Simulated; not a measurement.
**Does relaxation matter for the field gradients of K3YV2O8?**

Start: a computed structure from the Materials Project (it need not be an observed phase), taken as it stands.

Space group P-3m1 (No. 164); a = 6.0214, c = 7.8169 Å, γ = 120.00°.

| site | Wyckoff | site symmetry | x | y | z |
| --- | --- | --- | --- | --- | --- |
| K1 | 2d | 3m. | 0.3333 | 0.6667 | 0.7067 |
| K3 | 1a | -3m. | 0.0000 | 0.0000 | 0.0000 |
| Y | 1b | -3m. | 0.0000 | 0.0000 | 0.5000 |
| V | 2d | 3m. | 0.3333 | 0.6667 | 0.2515 |
| O7 | 2d | 3m. | 0.3333 | 0.6667 | 0.0363 |
| O9 | 6i | .m. | 0.1741 | 0.8259 | 0.3281 |

One atom of each set is listed.

The numbers come from a DFT calculation (PBE, plane waves and PAW, scalar-relativistic, 420 eV cutoff, Γ-centred 5×5×3 k-points, Fermi–Dirac smearing 0.02 eV).

The largest force at the start is 0.85 eV/Å. Relaxing the ions at fixed cell moves them by 0.039 Å at most (atom 2, K) and 0.019 Å rms.

```json
{"site": "K1", "moved (Å)": "0.039", "first shell before": "1 O at 2.58 Å; also 6 O at 3.02 Å", "first shell after": "1 O at 2.64 Å; also 6 O at 3.02 Å", "V_zz before (10²¹ V/m²)": "-0.60", "η before": "0.00"}
{"site": "K3", "moved (Å)": "0.000", "first shell before": "12 O at 3.14–3.49 Å", "first shell after": "12 O at 3.15–3.49 Å", "V_zz before (10²¹ V/m²)": "-1.04", "η before": "0.00"}
{"site": "Y", "moved (Å)": "0.000", "first shell before": "6 O at 2.26 Å", "first shell after": "6 O at 2.27 Å", "V_zz before (10²¹ V/m²)": "-1.73", "η before": "0.00"}
{"site": "V", "moved (Å)": "0.000", "first shell before": "4 O at 1.68–1.77 Å", "first shell after": "4 O at 1.66–1.75 Å", "V_zz before (10²¹ V/m²)": "-2.12", "η before": "0.00"}
{"site": "O7", "moved (Å)": "0.020", "first shell before": "1 V at 1.68 Å", "first shell after": "1 V at 1.66 Å", "V_zz before (10²¹ V/m²)": "0.44", "η before": "0.00"}
{"site": "O9", "moved (Å)": "0.014", "first shell before": "1 V at 1.77 Å, 1 Y at 2.26 Å, angle 163°", "first shell after": "1 V at 1.75 Å, 1 Y at 2.27 Å, angle 164°", "V_zz before (10²¹ V/m²)": "-1.95", "η before": "0.95"}
```

(1) How do the gradients change?

## Answers

(1) 

```csv
site,V_zz after,η after,change of V_zz
K1,-0.34,0.00,+0.26
K3,-0.99,0.00,+0.05
Y,-1.54,0.00,+0.19
V,-2.23,0.00,-0.11
O7,0.28,0.00,-0.16
O9,-1.93,0.87,+0.02
```

The largest change of V_zz is on K1, from -0.60 to -0.34. In per cent, |V_zz| changes by -44 to -5 on K, -11 on Y, +5 on V, -1 on O (all sites that start above 0.5).

Without spin–orbit coupling (the program notes it for Y) the gradients can shift by some per cent, and by up to a factor of two, as the program warns.

Of two timed runs behind this (inputs of 14 atoms), the shorter took 11 s of wall time and the longer 23 s, on one thread of Intel Xeon 6975P-C (Granite Rapids). Launch command: `dft run input.yaml --threads 1 --pin off --max-ram 2560MiB --backend cpu --events-out ev --progress --plain --runs-dir out`. The hosts were shared with other jobs. The program was a development build.
